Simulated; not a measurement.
MnI2:

```xyz
3
Lattice="4.1600 0.0000 0.0000 -2.0800 3.6027 0.0000 0.0000 0.0000 6.8200" Properties=species:S:1:pos:R:3 pbc="T T T"
I     2.0800    1.2009    5.1150
I     0.0000    2.4018    1.7050
Mn    0.0000    0.0000    0.0000
```

Base run:

| Quantity | Value |
| --- | --- |
| Program | unnamed code |
| Functional | r2SCAN |
| Potentials or basis | built-in PAW |
| Cutoff | 500 eV (not typed: the program's choice for these potentials) |
| k mesh | 7 × 7 × 4 |
| Occupations | fermi-dirac, width 0.05 eV |
| Spin | collinear spin, ferromagnetic start |
| Starting moments | [0.0, 0.0, 4.0] μB |

Its results: band gap on the k mesh 2.13 eV, indirect (least direct gap 2.28 eV); pressure -0.6 GPa; net moment 5.00 μB per cell; site moments I +0.08; Mn +4.60 μB; largest force 0.359 eV/Å.

**Question.** The run is repeated on the same cell with these changes: functional from r2SCAN to PBEsol; cutoff from 500 eV (not typed: the program's choice for these potentials) to 420 eV (not typed: the program's choice for these potentials). What comes out?

**Answer.** Band gap on the k mesh 1.12 eV, indirect (least direct gap 1.26 eV); pressure -2.5 GPa; net moment 5.00 μB per cell; site moments I +0.10; Mn +4.49 μB; largest force 0.533 eV/Å.

r2SCAN gives the wider gap, since meta-GGAs in the generalised Kohn-Sham scheme recover part of the derivative discontinuity.

Caveats: spin-orbit coupling is left out, which moves the levels of the heavy elements; the cell's inner coordinates are idealised or old, which leaves forces on the atoms; the PAW data sets come from PBE, with cores solved anew for the run's functional, which leaves a small shift of forces and pressure; the magnetic or orbital state may not be the lowest (some runs); this functional lacks dispersion, which binds the layers, so the pressure and a relaxed spacing across them are unreliable (some runs).

Wall time of the runs with 3 atoms in the input: PBEsol band structure, 13 s on 2 threads of Intel Xeon 6975P-C (Granite Rapids); r2SCAN band structure, 48 s on 2 threads of Intel Xeon at 2.7 GHz. Launch command: `dft run input.yaml --threads 2 --pin off --max-ram 5632MiB --backend cpu --events-out ev --progress --plain --runs-dir out`. The times give a sense of scale, and aren't a controlled comparison. The hosts were shared, and the program was a development build.
